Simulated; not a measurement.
Input and command of a calculation (plane waves; scalar-relativistic PAW potentials unless the input names others):

```yaml
crystal:
  lattice:
    - [4.2556502001, 0.0, 0.0]
    - [-2.1278251, 3.6855011829, 0.0]
    - [0.8237855686, 0.0, 6.8648797382]
  atoms:
    - { symbol: Mg, position: [0.6592876357, 0.3371330108, 0.4995279113] }
    - { symbol: Mg, position: [0.3221546249, 0.6628669892, 0.9995279113] }
    - { symbol: Se, position: [0.6730687439, 0.3275797482, 0.8754720887] }
    - { symbol: Se, position: [0.3454889956, 0.6724202518, 0.3754720887] }
basis:
  ecutwfc: 420
kpoints:
  mp_grid: { grid: [6, 6, 4] }
hamiltonian:
  xc: pbe
scf:
  occupations: { method: gaussian, width: 0.02 }
  max_iter: 5
output:
  forces: true
  eigenvalues: true
  stress: true
```

```bash
dft run input.yaml --threads 1 --pin off --max-ram 2560MiB --backend cpu --events-out ev --progress --plain --runs-dir out
```

Abridged log:
```
Basis set: ecut = 420 eV, 2093 PW (Γ), exchange–correlation on 60×60×96 points (8 copies of the dense FFT grid, shifted against one another)
Bands: 32, of which v1, the nominal top of the filled ones, is band 26 counted from 1 (25 counted from 0)
Symmetry: 2 space group operations
k-points: 47 of 144 (time reversal used)
SCF iter   1: F=—  HF=-14790.736700 eV  |F-HF|=—  |Δ(HF+E_count)|=         —  Δρ=6.82e-4  dr2=7.65e-4  ethr=1.77e-3  ⟨swp⟩=6.7  Hψ=6713  notcnv=0
SCF iter   2: F=—  HF=-14790.735865 eV  |F-HF|=—  |Δ(HF+E_count)|=   8.35e-4  Δρ=3.84e-4  dr2=2.53e-4  ethr=1.47e-6  ⟨swp⟩=2.0  Hψ=3038  notcnv=0  defer=22
SCF iter   3: F=—  HF=-14790.735850 eV  |F-HF|=—  |Δ(HF+E_count)|=   1.50e-5  Δρ=1.57e-4  dr2=1.90e-5  ethr=4.87e-7  ⟨swp⟩=4.2  Hψ=7804  notcnv=0
automatic band count: iteration 3 solves 31 bands in place of 32: the levels show a gap, and the empty bands left out lie too high to hold charge; the band table lists the bands solved (type scf.n_extra_bands for more)
SCF iter   4: F=—  HF=-14790.735872 eV  |F-HF|=—  |Δ(HF+E_count)|=   2.16e-5  Δρ=7.46e-5  dr2=4.51e-6  ethr=3.65e-8  ⟨swp⟩=2.7  Hψ=5034  notcnv=0
SCF iter   5: F=—  HF=-14790.735875 eV  |F-HF|=—  |Δ(HF+E_count)|=   3.79e-6  Δρ=2.25e-5  dr2=5.37e-7  ethr=8.66e-9  ⟨swp⟩=4.9  Hψ=7347  notcnv=0
automatic band count: iteration 5 solves 32 bands in place of 31: the SCF can't look for a level among the bands left out, or has no iteration left to take one in, so it keeps every band
```

**Question.** What is wrong with this input?

**Answer.** The fault is too few SCF iterations (scf.max_iter: not typed → 5, the first being the value of the sound run). Setting it back cures it. The log, from which this was withheld above, says: «Error: did not converge after 5 iterations: dr2 = 5.37e-7 (threshold 1.00e-7), under the density mixer `msr1`, which `scf.mixing.algorithm: auto` chose by the deck's other keys (type `scf.mixing.algorithm: msr1` to keep it); raise `scf.max_iter`, which need not help a stalled SCF, or adjust the mixing (`scf.mixing`) or, under a smearing, its width (`scf.occupations.width` …» The run stopped without converging. A reference run on usual settings, whose relaxation ended at this geometry, converged, and the end of its own relaxation has pressure -0.21 GPa, largest force 0.001 eV/Å, gap on the mesh 2.27 eV.

Time: 10 s on 1 thread of Intel(R) Xeon(R) Platinum 8375C CPU @ 2.90GHz (Ice Lake) (shared host), peak memory 0.43 GiB.